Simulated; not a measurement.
Something may be wrong with this calculation of Cr2C.

File input.yaml:

```yaml
crystal:
  lattice:
    - [2.815536182, 0.0, 0.0]
    - [-1.407768091, 2.4383258589, 0.0]
    - [0.0, 0.0, 4.23091597]
  atoms:
    - { symbol: Cr, position: [0.3333333333, 0.6666666667, 0.7532927] }
    - { symbol: Cr, position: [0.6666666667, 0.3333333333, 0.2467073] }
    - { symbol: C, position: [0.0, 0.0, 0.5] }
hamiltonian:
  xc: scan0x
  pseudopotentials: { kind: paw }
magnetization:
  spin_polarized: true
  initial_magnetization: 0.0
  spin_locking: { lock_magnetization: hard }
kpoints:
  mp_grid: { grid: [9, 9, 5] }
scf:
  occupations: { method: fermi_dirac, width: 0.05 }
  max_iter: 60
output:
  forces: true
  stress: true
  eigenvalues: true
```

Potentials or basis: built-in PAW.

Run with:

```sh
$ dft run input.yaml --threads 2 --pin off --max-ram 5632MiB --backend cpu --events-out ev --progress --plain --runs-dir out
```

Output:

```text
Error: YAML parse error: error: line 11 column 7: hamiltonian.xc: unknown variant `scan0x`, expected one of `lda`, `lda-pw`, `pw92`, `pbe`, `pbesol`, `rpbe`, `revpbe`, `blyp`, `pbe0`, `revpbe0`, `b3lyp`, `b3lyp5`, `hse06`, `wpbeh`, `hiss`, `lc_wpbe`, `cam_b3lyp`, `hf`, `r2scan`, `r2scanh`, `r2scan0`, `r2scan50`
  --> <input>:11:7
   |
 9 |     - { symbol: C, position: [0.0, 0.0, 0.5] }
10 | hamiltonian:
11 |   xc: scan0x
   |       ^ hamiltonian.xc: unknown variant `scan0x`, expected one of `lda`, `lda-pw`, `pw92`, `pbe`, `pbesol`, `rpbe`, `revpbe`, `blyp`, `pbe0`, `revpbe0`, `b3lyp`, `b3lyp5`, `hse06`, `wpbeh`, `hiss`, `lc_wpbe`, `cam_b3lyp`, `hf`, `r2scan`, `r2scanh`, `r2scan0`, `r2scan50`
12 |   pseudopotentials: { kind: paw }
13 | magnetization:
   |
```

**Question.** What happened, and what is wrong with the input?

**Answer.** The program refused the input. The input holds a flaw that was put in on purpose: an unknown functional (hamiltonian.xc = scan0x).

A sound run on the same cell differs in these lines of the main input:
```diff
@@ -11 +11 @@
-  xc: scan0x
+  xc: pbesol
@@ -21 +21 @@
-  max_iter: 60
+  lower_state_search: "off"
```
